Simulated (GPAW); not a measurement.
The system is TiSi.

```
Ti Si
1.0
     3.79895    0.00000    0.00000
     0.00000    1.80670    2.13948
     0.00000   -1.80670    2.13948
Ti Si
1 1
Direct
  0.00000 0.04484 0.04484
  0.50000 0.55666 0.55666
```

The cell comes from a database or a generator and needn't be the stable form of this composition.

Base run:

| Property | Result |
| --- | --- |
| Program | GPAW 26.7.0 |
| Functional | BLYP |
| Potentials or basis | PAW data sets generated in the run's folder for this functional |
| Cutoff | 600 eV |
| Basis | pw |
| k mesh | 7 × 10 × 10 |
| Occupations | fermi-dirac, width 0.05 eV |
| Spin | no spin polarisation |

Its results: pressure 5.9 GPa; largest force 0.029 eV/Å.

Task: The run is repeated on the same cell with these changes: functional from BLYP to r2SCAN; potentials or basis from PAW data sets generated in the run's folder for this functional to GPAW PAW data sets (gpaw-data 1.2.1). What comes out?

Result: Pressure -1.8 GPa; largest force 0.048 eV/Å.

Caveats: the PAW data sets were made with another functional, which shifts forces and pressure a little (some runs).

Wall-clock times with 2 atoms in the input: BLYP band structure, 49 s; r2SCAN band structure, 2.7 min. They ran on one thread of Arm Neoverse V1. The times give a sense of scale, and aren't a controlled comparison. The hosts were shared with other jobs.
